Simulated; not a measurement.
The following input was run with an electronic-structure code.

```yaml
crystal:
  lattice:
    - [8.6438581907, 0.0, 0.0]
    - [-4.3219290954, 7.4858007799, 0.0]
    - [0.0, 0.0, 23.2369504117]
  atoms:
    - { symbol: As, position: [0.5, 0.0, 0.344279256] }
    - { symbol: As, position: [0.5, 0.5, 0.344279256] }
    - { symbol: As, position: [0.0, 0.0, 0.344279256] }
    - { symbol: As, position: [0.0, 0.5, 0.344279256] }
    - { symbol: In, position: [0.1666666667, 0.8333333333, 0.3822450849] }
    - { symbol: In, position: [0.1666666667, 0.3333333333, 0.3822450849] }
    - { symbol: In, position: [0.6666666667, 0.8333333333, 0.3822450849] }
    - { symbol: In, position: [0.6666666667, 0.3333333333, 0.3822450849] }
    - { symbol: As, position: [0.6666666667, 0.8333333333, 0.5052169817] }
    - { symbol: As, position: [0.6666666667, 0.3333333333, 0.5052169817] }
    - { symbol: As, position: [0.1666666667, 0.8333333333, 0.5052169817] }
    - { symbol: As, position: [0.1666666667, 0.3333333333, 0.5052169817] }
    - { symbol: In, position: [0.3333333333, 0.6666666667, 0.5339764449] }
    - { symbol: In, position: [0.3333333333, 0.1666666667, 0.5339764449] }
    - { symbol: In, position: [0.8333333333, 0.6666666667, 0.5339764449] }
    - { symbol: In, position: [0.8333333333, 0.1666666667, 0.5339764449] }
    - { symbol: "N", position: [0.2816177027, 0.7119356682, 0.6831311291] }
    - { symbol: "N", position: [0.3333333333, 0.6666666667, 0.6475885994] }
basis:
  ecutwfc: 420
kpoints:
  mp_grid: { grid: [3, 3, 1] }
hamiltonian:
  xc: pbe
  dispersion: d3bj
scf:
  occupations: { method: gaussian, width: 0.1 }
output:
  forces: true
  eigenvalues: true
  write_density: true
  write_potential: true
  elf: true
  volumetric_format: npy
relax:
  adjacent_minimum: "off"
  f_tol: 0.04
  max_steps: 100
  constraints: [{ sites: [0, 1, 2, 3, 4, 5, 6, 7] }]
efield:
  axis: 3
  dipole_correction: true
  ramp_width: 0.04
```

Command:
```bash
dft run input.yaml --threads 4 --pin off --max-ram 10240MiB --backend cpu --events-out ev --progress --plain --runs-dir out
```

Computed with DFT PBE+D3(BJ), scalar-relativistic, plane waves, PAW.

Part of what the program printed, abridged (final results; tables in files aren't shown):

```
WARN: The output density's exchange-correlation potential varies sharply where the density is thin. Do not read a vacuum level from v_tot or v_xc, or from such a field of the output density. On a cell that repeats whose density bears no net charge and no dipole along the vacuum's axis use v_es (v_loc + v_h of the components); under efield.dipole_correction with no amplitude use v_es + v_field, which holds any external_charges[].barrier, or the levels of the report's work_function block, which leave it out; under a non-zero efield.amplitude the vacuum is tilted and has no level; on a cell that repeats and bears such a dipole with no correction it is tilted too, and efield.dipole_correction wi ...
SCF converged after 8 iterations
Free energy (F): -84401.707923 eV
Harris-Foulkes:  -84401.707923 eV  (|F-HF|=1.17e-7)
Internal energy: -84401.694834 eV  (E = F + TS)
E sigma→0 (E₀):  -84401.701379 eV
Entropy (-TS):   -0.013090 eV (-0.727 meV/atom)
Fermi energy:    -0.262558 eV
Dipole field:    D = 0.097596 V/Å  (p = 0.810957 e·Å, saw-weighted, corrected)
Work function:   Φ+ = 3.0662 eV   Φ− = 5.3341 eV
Levels:          The Fermi level and band energies are counted from a zero that moves with the ramp; work functions are not
--- Per-component energies (eV) ---
  E_band       = -4492.768781
  E_kinetic    = 3008.268549
  E_local      = -165832.179494  (includes V_loc(G=0)·N_el)
  E_nonlocal   = -2335.791221
  E_hartree    = 81398.063770
  E_xc         = -2466.008700
  E_vxc        = -1565.718410  (∫ρ·V_xc dr)
  E_paw        = -48167.804745  (= ΣΔE_a)
  E_vpaw       = -596.974335  (= ΣTr[D̂ρ^β])
  E_aug_tail   = 0.000446  (compensation charges beyond the density's cutoff)
  E_efield     = 0.039573  (sawtooth field / dipole correction)
  E_vefield    = 33.568980  (∫n·V_field dr)
  E_ewald      = 49997.156404
  E_disp       = -3.439416  (pairwise vdW)
  E_smearing   = -0.013090  (= −TS)
--- Forces (eV/Å), atoms counted from 1 ---
  atom   1  As     0.00062939    -0.00423235     0.30144067
  atom   2  As    -0.00392392     0.00271805     0.31308790
  atom   3  As     0.00026169     0.00204937     0.25959275
  atom   4  As     0.00550355     0.00386957     0.29681680
  atom   5  In    -0.04582479     0.02027948    -0.28795703
  atom   6  In    -0.01464816    -0.05601786    -0.29064346
  atom   7  In     0.04559074     0.03735000    -0.29441037
  atom   8  In     0.01474852    -0.00336331    -0.30110162
  atom   9  As     0.00129957     0.00213244     0.00214196
  atom  10  As     0.00101119    -0.00028481     0.00268605
  atom  11  As     0.00212581    -0.00133128     0.00217616
  atom  12  As    -0.00197144    -0.00210864     0.00192892
  atom  13  In    -0.00419167     0.00220825    -0.00205658
  atom  14  In    -0.00019270    -0.00067841    -0.00034637
  atom  15  In     0.00029993     0.00039476    -0.00096029
  atom  16  In     0.00113040    -0.00007250    -0.00434925
  atom  17  N      0.02410166    -0.01295890    -0.01848013
  atom  18  N     -0.02585538     0.00999979     0.02035989
--- Band table (eV; the first three rows and the last of 5) ---
  k-point 0: bands = ["-36.2441", "-36.2426", "-36.2415", "-36.2367", "-36.2341", "-36.2261", "-36.2252", "-36.2244", "-36.2232", "-36.2190", "-36.2177", "-36.2150", "-36.2145", "-36.2138", "-36.2122", "-36.2097", "-36.2086", "-36.2045", "-36.1997", "-36.1961", "-34.9242", "-34.9237", "-34.9152", "-34.9148", "-34.9147", "-34.9143", "-34.9140", "-34.9102", "-34.9096", "-34.9048", "-34.9040", "-34.9037", "-34.8992", "-34.8983", "-34.8978", "-34.8710", "-34.8709", "-34.8555", "-34.8555", "-34.8527", "-25.3661", "-15.7684", "-15.7682", "-15.7680", "-15.7324", "-15.6380", "-15.6344", "-15.6341", "-15.6178", "-15.6129", "-15.6099", "-15.6046", "-15.6021", "-15.5693", "-15.5690", "-15.5461", "-15.5 ...
  k-point 1: bands = ["-36.2441", "-36.2426", "-36.2415", "-36.2367", "-36.2341", "-36.2261", "-36.2252", "-36.2244", "-36.2232", "-36.2190", "-36.2177", "-36.2150", "-36.2145", "-36.2138", "-36.2122", "-36.2097", "-36.2086", "-36.2045", "-36.1997", "-36.1961", "-34.9242", "-34.9237", "-34.9152", "-34.9148", "-34.9147", "-34.9143", "-34.9140", "-34.9102", "-34.9096", "-34.9048", "-34.9040", "-34.9037", "-34.8992", "-34.8983", "-34.8978", "-34.8710", "-34.8709", "-34.8555", "-34.8555", "-34.8527", "-25.3661", "-15.7635", "-15.7607", "-15.7531", "-15.7335", "-15.6470", "-15.6337", "-15.6298", "-15.6195", "-15.6142", "-15.6114", "-15.6068", "-15.6042", "-15.5701", "-15.5687", "-15.5431", "-15.5 ...
  k-point 2: bands = ["-36.2441", "-36.2426", "-36.2415", "-36.2367", "-36.2341", "-36.2261", "-36.2252", "-36.2244", "-36.2232", "-36.2190", "-36.2177", "-36.2150", "-36.2145", "-36.2138", "-36.2122", "-36.2097", "-36.2086", "-36.2045", "-36.1997", "-36.1961", "-34.9242", "-34.9237", "-34.9152", "-34.9148", "-34.9147", "-34.9143", "-34.9140", "-34.9102", "-34.9096", "-34.9048", "-34.9040", "-34.9037", "-34.8992", "-34.8983", "-34.8978", "-34.8710", "-34.8709", "-34.8555", "-34.8555", "-34.8527", "-25.3661", "-15.7634", "-15.7608", "-15.7534", "-15.7332", "-15.6467", "-15.6328", "-15.6302", "-15.6209", "-15.6143", "-15.6120", "-15.6062", "-15.6034", "-15.5702", "-15.5689", "-15.5427", "-15.5 ...
  k-point 4: bands = ["-36.2441", "-36.2426", "-36.2415", "-36.2367", "-36.2341", "-36.2261", "-36.2252", "-36.2244", "-36.2232", "-36.2190", "-36.2177", "-36.2150", "-36.2145", "-36.2138", "-36.2122", "-36.2097", "-36.2086", "-36.2045", "-36.1997", "-36.1961", "-34.9242", "-34.9237", "-34.9152", "-34.9148", "-34.9147", "-34.9143", "-34.9140", "-34.9102", "-34.9096", "-34.9048", "-34.9040", "-34.9037", "-34.8992", "-34.8983", "-34.8978", "-34.8710", "-34.8709", "-34.8555", "-34.8555", "-34.8527", "-25.3661", "-15.7631", "-15.7608", "-15.7528", "-15.7340", "-15.6477", "-15.6337", "-15.6306", "-15.6159", "-15.6133", "-15.6111", "-15.6089", "-15.6055", "-15.5696", "-15.5688", "-15.5438", "-15.5 ...
--- Relaxed structure (18 steps of the walk, 17 accepted, 0 SCFs on fresh bases) ---
  F+E_penalty+E_count = -84401.70792349 eV   max|allowed force component| = 2.586e-2 eV/Å
  atoms:
    - { symbol: As, position: [0.5, 0.0, 0.34427925] }
    - { symbol: As, position: [0.5, 0.5, 0.34427925] }
    - { symbol: As, position: [0.0, 0.0, 0.34427925] }
    - { symbol: As, position: [0.0, 0.5, 0.34427925] }
    - { symbol: In, position: [0.16666666, 0.8333333333, 0.3822450849] }
    - { symbol: In, position: [0.1666666667, 0.3333333333, 0.3822450849] }
    - { symbol: In, position: [0.66666666, 0.8333333333, 0.3822450849] }
    - { symbol: In, position: [0.66666666, 0.3333333333, 0.3822450849] }
    - { symbol: As, position: [0.67136719, 0.83615074, 0.50506676] }
    - { symbol: As, position: [0.66792420, 0.33349503, 0.50498159] }
    - { symbol: As, position: [0.16615907, 0.83439988, 0.50497290] }
    - { symbol: As, position: [0.16461779, 0.32992067, 0.50512846] }
    - { symbol: In, position: [0.33504843, 0.66640029, 0.52889777] }
    - { symbol: In, position: [0.33508595, 0.16737467, 0.53447141] }
    - { symbol: In, position: [0.83359857, 0.66590808, 0.53512571] }
    - { symbol: In, position: [0.83313534, 0.16753616, 0.53677161] }
    - { symbol: N, position: [0.18050772, 0.74919259, 0.69627332] }
    - { symbol: N, position: [0.26293914, 0.70543808, 0.67283758] }
```

The relaxation met its thresholds.

It took 6.2 min on 4 threads of Intel(R) Xeon(R) 6975P-C (Granite Rapids), with other jobs on the host, peak memory 4.2 GiB.